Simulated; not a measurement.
**HgF2: further runs on the relaxed cell**

An exercise on one series of results from a longer session: the logs are not shown, and one member is left open.

Program: an electronic-structure code. Level of theory: DFT PBE+D3(BJ), scalar-relativistic, plane waves, PAW. These are calculated values, not measurements.

1 further run of the same task is left out (set aside as unsound or not needed).

### Starting point

Symmetry: Fm-3m, No. 225, cubic system. Conventional cell: a = 5.607 Å, b = 5.607 Å, c = 5.607 Å, α = 90.00°, β = 90.00°, γ = 90.00°. Hg (site symmetry m-3m) is surrounded by 8 F at 2.43 Å. F (site symmetry -43m) is surrounded by 4 Hg at 2.43 Å.

As a file:

```cif
data_structure
_symmetry_space_group_name_H-M 'P 1'
_symmetry_Int_Tables_number 1
_cell_length_a 3.9648
_cell_length_b 3.9648
_cell_length_c 3.9648
_cell_angle_alpha 60.000
_cell_angle_beta 60.000
_cell_angle_gamma 60.000
_cell_volume 44.07
loop_
_atom_site_label
_atom_site_type_symbol
_atom_site_fract_x
_atom_site_fract_y
_atom_site_fract_z
_atom_site_occupancy
Hg1 Hg 0.00000 0.00000 0.00000 1
F1 F 0.25000 0.25000 0.25000 1
F2 F 0.75000 0.75000 0.75000 1
```

It is the result of an earlier relaxation at this level (volume 14.69 Å³/atom; gap on the mesh: 0.94 eV).

Set-up of the first run:

input.yaml

```yaml
crystal:
  lattice:
    - [0.0, 2.8035687667, 2.8035687667]
    - [2.8035687667, 0.0, 2.8035687667]
    - [2.8035687667, 2.8035687667, 0.0]
  atoms:
    - { symbol: Hg, position: [0.0, 0.0, 0.0] }
    - { symbol: F, position: [0.25, 0.25, 0.25] }
    - { symbol: F, position: [0.75, 0.75, 0.75] }
basis:
  ecutwfc: 420
kpoints:
  mp_grid: { grid: [8, 8, 8] }
  band_path:
    path:
      - [[0.0, 0.0, 0.0], [0.5, 0.0, 0.5], [0.625, 0.25, 0.625]]
      - [[0.375, 0.375, 0.75], [0.0, 0.0, 0.0], [0.5, 0.5, 0.5], [0.5, 0.25, 0.75], [0.5, 0.0, 0.5]]
    npoints: 14
hamiltonian:
  xc: pbe
  dispersion: d3bj
scf:
  occupations: { method: gaussian, width: 0.02 }
  n_extra_bands: 7
output:
  forces: true
  stress: true
  eigenvalues: true
  populations: true
  dos: { projected: true, de: 0.02, nscf_kmesh: { grid: [12, 12, 12] } }
  bader: true
  write_density: true
  write_potential: true
  elf: true
  volumetric_format: npy
```

The run is started by

```
dft run input.yaml --threads 1 --pin off --max-ram 2560MiB --backend cpu --events-out ev --progress --plain --runs-dir out
```

Steps of the session up to this table: Static run: bands, density of states and charges; Relaxing with PBEsol; The cell under LDA; Relaxing with PBE.

One of the session's tables, all rows but one given; the rest of the session is left out.

It belongs to the step «One structure, several functionals». 

| functional | a (Å) | b (Å) | c (Å) | volume (Å³/atom) | gap on the mesh (eV) |
| --- | --- | --- | --- | --- | --- |
| PBE+D3(BJ) | 3.965 | 3.965 | 3.965 | 14.69 | 0.94 |
| PBEsol | ? | ? | ? | ? | ? |
| LDA | 3.856 | 3.856 | 3.856 | 13.52 | 0.69 |
| PBE | 3.991 | 3.991 | 3.991 | 14.98 | 0.93 |

**Question.** Estimate the row for PBEsol.

**Answer.** a (Å): 3.917; b (Å): 3.917; c (Å): 3.917; volume (Å³/atom): 14.16; gap on the mesh (eV): 0.80. In the column «a (Å)» it lies between LDA (3.856) and PBE+D3(BJ) (3.965).

Wall time of the runs with 3 atoms in the input, where recorded: PBE cell relaxation, 4.6 s; PBE+D3(BJ) cell relaxation, 4.9 s; LDA cell relaxation, 5.1 s; PBEsol cell relaxation, 5.2 s; PBE+D3(BJ) single point, 14 s. They ran on one thread of Intel Xeon 6975P-C (Granite Rapids). The times give a sense of scale, and aren't a controlled comparison. The hosts were shared with other jobs. The program was a development build.
